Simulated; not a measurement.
# SrCo2As2 (I4/mmm): equation of state

The task here is to estimate one member of a computed series from the others.

Method: DFT r²SCAN, scalar-relativistic, plane waves, PAW.

### Starting point

Symmetry: I4/mmm, No. 139, tetragonal system. Conventional cell: a = 3.980 Å, b = 3.980 Å, c = 11.422 Å, α = 90.00°, β = 90.00°, γ = 90.00°. Sr (site symmetry 4/mmm) is surrounded by 8 As at 3.28 Å and 8 Co at 3.48 Å. Co (site symmetry -4m2) has 4 As at 2.31 Å as nearest neighbours. As (site symmetry 4mm) is surrounded by 4 Co at 2.31 Å and 4 Sr at 3.28 Å.

As a file:

```cif
data_structure
_symmetry_space_group_name_H-M 'P 1'
_symmetry_Int_Tables_number 1
_cell_length_a 6.3666
_cell_length_b 6.3666
_cell_length_c 6.3666
_cell_angle_alpha 143.575
_cell_angle_beta 143.575
_cell_angle_gamma 52.463
_cell_volume 90.45
loop_
_atom_site_label
_atom_site_type_symbol
_atom_site_fract_x
_atom_site_fract_y
_atom_site_fract_z
_atom_site_occupancy
Sr1 Sr 0.00000 0.00000 0.00000 1
Co1 Co 0.75000 0.25000 0.50000 1
Co2 Co 0.25000 0.75000 0.50000 1
As1 As 0.35196 0.35196 0.00000 1
As2 As 0.64804 0.64804 0.00000 1
```

An earlier run at r²SCAN left this cell at 18.090 Å³/atom and 0.05 GPa (14×14×14 mesh).

Volume factors to run: 0.980, 1.020, 0.960, 1.040.

The first run:

input.yaml reads:

```yaml
crystal:
  lattice:
    - [-1.9764857998, 1.9764857998, 5.6726465759]
    - [1.9764857998, -1.9764857998, 5.6726465759]
    - [1.9764857998, 1.9764857998, -5.6726465759]
  atoms:
    - { symbol: Sr, position: [0.0, 0.0, 0.0] }
    - { symbol: Co, position: [0.75, 0.25, 0.5], spin: 0.8 }
    - { symbol: Co, position: [0.25, 0.75, 0.5], spin: 0.8 }
    - { symbol: As, position: [0.3519589324, 0.3519589324, 0.0] }
    - { symbol: As, position: [0.6480410676, 0.6480410676, 0.0] }
basis:
  ecutwfc: 500
  ecutrho_ratio: 4
kpoints:
  mp_grid: { grid: [14, 14, 14] }
hamiltonian:
  xc: r2scan
scf:
  occupations: { method: gaussian, width: 0.05 }
output:
  forces: true
  stress: true
  eigenvalues: true
  populations: true
magnetization:
  spin_polarized: true
relax:
  f_tol: 0.01
  max_steps: 40
  cell: { stress_tol: 0.1, fix: [volume] }
```

The run is started by

```
dft run input.yaml --threads 4 --pin off --max-ram 10240MiB --backend cpu --events-out ev --progress --plain --runs-dir out
```

Steps of the session up to this table: Scaling the volume by 0.980; Scaling the volume by 1.020; Volume × 0.960; At 1.040 of the relaxed volume.

One of the session's tables, all rows but one given; the rest of the session is left out.

It belongs to the step «The fit». 

| volume (Å³/atom) | energy (meV/atom) | pressure (GPa) | moment of atom 2 (μB) |
| --- | --- | --- | --- |
| 17.366 | 7.52 | 3.32 | 0.74 |
| 17.728 | 1.89 | 1.67 | 0.72 |
| 18.090 | 0.00 | 0.05 | 0.73 |
| 18.452 | ? | ? | ? |
| 18.814 | 6.21 | -2.70 | 0.75 |

Q: Estimate the row for volume (Å³/atom) = 18.452 from the others.

Worked estimate for «energy (meV/atom)». A straight line through the neighbours (18.090, 0.00) and (18.814, 6.21) gives 0.00 + (6.21 − 0.00) × (18.452 − 18.090) / (18.814 − 18.090) = 3.11; a parabola fitted to 3 rows on both sides gives 1.44.

As computed: energy (meV/atom): 1.55; pressure (GPa): -1.40; moment of atom 2 (μB): 0.74. In «energy (meV/atom)» the line misses by +1.56 and the parabola by -0.11.

Caveats from the session: Warnings in the runs' records: stability check not made.

Cost: 5 of the runs behind this (inputs of 5 atoms) took 4.7 to 9.6 min of wall time each (median 6.9 min), on 4 threads of Arm Neoverse V1. The hosts were shared, so the times are rough. The program was a development build.
